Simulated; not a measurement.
Band structure of IrW

```xyz
4
Lattice="4.4695 0.0000 0.0000 0.0000 2.7730 0.0000 0.0000 0.0000 4.8251" Properties=species:S:1:pos:R:3 pbc="T T T"
Ir    1.1174    1.3865    1.5558
Ir    3.3521    1.3865    3.2693
W     1.1174    0.0000    3.9922
W     3.3521    0.0000    0.8329
```

Atom numbers follow the list: Ir1, Ir2, W3, W4.

Structure from Materials Project entry mp-30744 (possibly hypothetical), not relaxed further.

Spin–orbit coupling is left out, though it moves levels of the heavy atoms by tenths of an eV or more.

Level of theory: DFT, r2SCAN, all-electron LAPW, scalar-relativistic.

The runs use a Γ-centred 8×13×8 k mesh, Fermi–Dirac smearing of 0.08 eV, basis error target 1 meV/atom, no spin polarisation.

Points in fractions of the reciprocal vectors of this cell: Γ (0, 0, 0), X (0.5, 0, 0), S (0.5, 0.5, 0), Y (0, 0.5, 0), Z (0, 0, 0.5), U (0.5, 0, 0.5), R (0.5, 0.5, 0.5), T (0, 0.5, 0.5). The path joins them by straight lines in the order Γ–X–S–Y–Γ–Z–U–R–T; legs that retrace an earlier one aren't tabulated. Energies are in eV from the Fermi level.

Problem. List the levels at T between -8 and 6 eV.

Solution. -6.59, -6.48, -6.40, -6.28, -5.89, -5.52, -3.46, -3.31, -2.73, -2.14, -2.08, -1.28, -1.11, -0.70, 1.98, 2.22, 2.41, 4.12, 4.44, 4.60, 4.97, 5.96.

Problem. List the levels at X between -8 and 6 eV.

Solution. -6.72 (×2), -4.92 (×2), -3.13 (×2), -2.64 (×2), -2.09 (×2), -1.16 (×2), 0.26 (×2), 1.77 (×2), 2.59 (×2), 4.13 (×2), 4.57 (×2).

Problem. List the levels at S between -8 and 6 eV.

Solution. -5.97 (×2), -5.69 (×2), -4.34 (×2), -3.92 (×2), -3.23 (×2), -2.08 (×2), -1.42 (×2), -0.02 (×2), 2.08 (×2), 4.21 (×2), 5.39 (×2).

Problem. What is the band gap?

Solution. none: bands cross the Fermi level, a metal.

The run behind this (4 atoms in its input) took 8.3 min on one thread (processor not recorded). The program was a development build.
